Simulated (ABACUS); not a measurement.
HgF:

```
Hg F
1.0
    -1.83000    1.83000    5.45000
     1.83000   -1.83000    5.45000
     1.83000    1.83000   -5.45000
Hg F
2 2
Direct
  0.88900 0.88900 0.00000
  0.11100 0.11100 0.00000
  0.67700 0.67700 0.00000
  0.32300 0.32300 0.00000
```

* Program: ABACUS 3.10.1
* Task: single point
* Functional: PBE
* Potentials or basis: PseudoDojo NC SR 0.4.1 PBE standard
* Cutoff: 1143 eV
* Density cutoff: 4572 eV
* Basis: plane waves
* k mesh: 10 × 10 × 10
* Occupations: fermi-dirac, width 0.05 eV
* Spin: no spin polarisation

On this cell: pressure 3.7 GPa; largest force 2.546 eV/Å; band gap on the k mesh 1.36 eV, indirect (least direct gap 2.22 eV).

The same run follows on a disturbed copy (atoms moved at random, drawn with an rms of 0.05 Å):

```xyz
4
Lattice="-1.8300 1.8300 5.4500 1.8300 -1.8300 5.4500 1.8300 1.8300 -5.4500" Properties=species:S:1:pos:R:3 pbc="T T T"
Hg    0.0195    0.0284    9.7429
Hg   -0.0083   -0.0194    1.1241
F    -0.0189   -0.0016    7.4436
F     0.0143   -0.0234    3.5357
```

What changes?

The energy moves by +143.3 meV/atom; pressure 7.8 GPa; largest force 6.548 eV/Å; band gap on the k mesh 1.72 eV, indirect (least direct gap 2.40 eV).

Forces on the atoms (eV/Å):
```
Hg   0.031  0.098 -6.342
Hg  -0.042 -0.126  6.547
F    0.066  0.015  0.551
F   -0.055  0.013 -0.756
```

Stress tensor (GPa, compression positive):
```
 0.79 -0.01 -0.51
-0.01  0.81 -0.67
-0.51 -0.67 21.70
```

Caveats: spin-orbit coupling is left out, which moves the levels of the heavy elements; forces of over 1 eV/Å show positions far from the minimum, so gaps and moduli don't describe the material at rest (some runs).

A k mesh can miss the band edges.

Timing: of two timed runs behind this (PBE single point; inputs of 4 atoms), the shorter took 3.2 min of wall time and the longer 17 min, on 4 MPI ranks of AMD EPYC 7B13 (Zen 3). Launch command: `OMP_NUM_THREADS=1 mpirun -np 4 abacus > log`. The hosts were shared with other jobs, which can slow a run.
